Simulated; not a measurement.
Defect calculation, host ZnS

The calculation used DFT PBE, scalar-relativistic, plane waves, PAW. (420 eV cutoff, 2×2×2 k-mesh, shifted by half a step, Gaussian smearing of 0.01 eV, collinear spin in charge 0 alone)

Host crystal, relaxed:

```xyz
4
Lattice="3.8441 0.0000 0.0000 -1.9220 3.3291 0.0000 0.0000 0.0000 6.3046" Properties=species:S:1:pos:R:3 pbc="T T T"
Zn    0.0000    2.2194    0.0017
Zn    1.9220    1.1097    3.1540
S     0.0000    2.2194    2.3626
S     1.9220    1.1097    5.5149
```

Supercell of 48 atoms, rows in host cell vectors: 0 -2 -1; -2 0 -1; 2 2 -1. Atoms relax at the host's cell, keeping the symmetry that the supercell leaves at the site. The cell is small, so energies carry finite-size errors of tenths of an eV. The host's Kohn–Sham gap is 2.08 eV. Atoms are taken from and returned to the elements' standard states. Charged cells are corrected for image charges with the computed static dielectric tensor (mean 9.2) and aligned with the host's potential at far atoms (alignment terms reach 0.10 eV). No band-filling term is added, and the Fermi level counts from the host's valence band top.

Starting moments were lost in some runs.

The defect is an interstitial at (0.000, 0.000, 0.179) of the host cell.

| charge | E_f at the valence band top (eV) | over the neutral state (eV) | moment (μB) | largest move (Å) | atoms near the site |
| --- | --- | --- | --- | --- | --- |
| 0 | -0.63 | 0.00 | 0.00 | 0.32 | 3 Zn at 2.16 Å |
| -1 | -0.56 | 0.06 | 0.00 | 0.32 | 3 Zn at 2.16 Å |

Among the charges computed the stable one is 0 at the valence band top, changing to -1 at 0.06 eV. In charge 0 the cell has partly filled bands: a level of the defect may be part filled, the carrier may sit in the host's bands, or levels may cross between the k points, so transitions that involve it are doubtful. Other sites of the defect weren't tried.

Which element is it? Judge by the nearest distance in charge 0 and covalent radii.
A. W
B. Cs
C. Rb
D. F
E. H

D. The nearest neighbour is Zn at 2.16 Å, and the summed covalent radii with Zn are 3.66 Å for Cs, 1.79 Å for F, 1.53 Å for H, 3.42 Å for Rb, 2.84 Å for W, so F fits best. Bonds can miss such sums by a tenth of an ångström or more.

Run times: 6 of the runs behind this (inputs of 2 to 49 atoms) needed 3.8 s to 12 min of wall time each (median 33 s), on 1 to 10 threads of Arm Neoverse V1 or Intel Xeon Platinum 8259CL (Skylake/Cascade Lake), where recorded. Among them: PBE single point (48 atoms), 40 s on 4 threads; PBE relaxation (2 runs, 49 atoms), 95 s to 12 min each on 4 threads. Launch command of the longest: `dft run input.yaml --threads 4 --pin off --max-ram 6144MiB --backend cpu --events-out ev --progress --plain --runs-dir out`. The times give a sense of scale, and aren't a controlled comparison. Some machines were shared, and the program was a development build.
